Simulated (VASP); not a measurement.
SmAg:

```
Sm Ag
1.0
     3.67300    0.00000    0.00000
     0.00000    3.67300    0.00000
     0.00000    0.00000    3.67300
Sm Ag
1 1
Direct
  0.50000 0.50000 0.50000
  0.00000 0.00000 0.00000
```

Program: VASP 6.6.1. Alike in all runs: potentials or basis VASP PAW PBE potentials, release 64 (Sm_3, Ag), 4f in core; cell as given; k mesh 7 × 7 × 7; cutoff (eV) 520.

Task: Order these runs on this cell by their pressure, lowest first.
A. level r2SCAN+U; spin collinear, zero start; U Ag d U = 5.3 eV, Sm f U = 6 eV; smearing tetrahedron
B. level RPBE; spin collinear, ferromagnetic start; smearing gaussian 0.05 eV
C. level r2SCAN+D3(BJ)+U; spin collinear, random start; U Ag d U = 4.5 eV, J = 1.0 eV, Sm f U = 8 eV, J = 1.0 eV; smearing tetrahedron; LDAUTYPE 2; hund's J 1

Result: C (-0.2 GPa), A (1.3 GPa), B (4.4 GPa).

Caveats: the magnetic or orbital state may not be the lowest; the PAW data sets were made with another functional, which shifts forces and pressure a little; U is put on an f shell that these potentials keep in the core, so it has next to no effect (some runs); tetrahedron occupations give inexact forces and stress in metals (some runs); pairwise dispersion overbinds metals, which lowers pressure and volume (some runs).

Runs at the PBE level aren't shown here.

Cost: 3 timed runs behind this (inputs of 2 atoms) took 24 to 92 s of wall time each, on one MPI rank of Intel Xeon 6975P-C (Granite Rapids). Among them: RPBE single point, 24 s. Launch command of the longest: `mpirun -np 1 vasp_std > vasp.out`. The hosts were shared with other jobs, which can slow a run.
